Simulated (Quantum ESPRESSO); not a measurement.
# RuPbO3: equation of state with PBE

RuPbO3:

```
Pb Ru O
1.0
     4.00014    0.00000    0.00000
     0.00000    4.00014    0.00000
     0.00000    0.00000    4.00014
Pb Ru O
1 1 3
Direct
  0.50000 0.50000 0.50000
  0.00000 0.00000 0.00000
  0.50000 0.00000 0.00000
  0.00000 0.50000 0.00000
  0.00000 0.00000 0.50000
```

The cell comes from a database or a generator and needn't be the stable form of this composition.

- Program: Quantum ESPRESSO 7.5
- Task: equation of state
- Functional: PBE
- Potentials or basis: SSSP 1.3 efficiency PBE
- Cutoff: 816 eV
- Density cutoff: 5987 eV
- k mesh: 7 × 7 × 7
- Occupations: fermi-dirac, width 0.05 eV
- Spin: no spin polarisation

* Equilibrium volume: 12.65 Å³/atom
* Bulk modulus: 173 GPa
* Pressure derivative of the bulk modulus: 4.7

Energy against volume, from the lowest point:
```
volume (Å³/atom)  energy (meV/atom)
          12.033              17.20
          12.289               5.29
          12.545               0.00
          12.801               0.56
          13.057               6.31
          13.313              16.71
          13.569              31.29
```

All runs of the series together: 6 min on 1 thread of Intel(R) Xeon(R) Platinum 8488C (Sapphire Rapids) (shared host).

Spin-orbit coupling is left out, which matters for the levels of Pb.
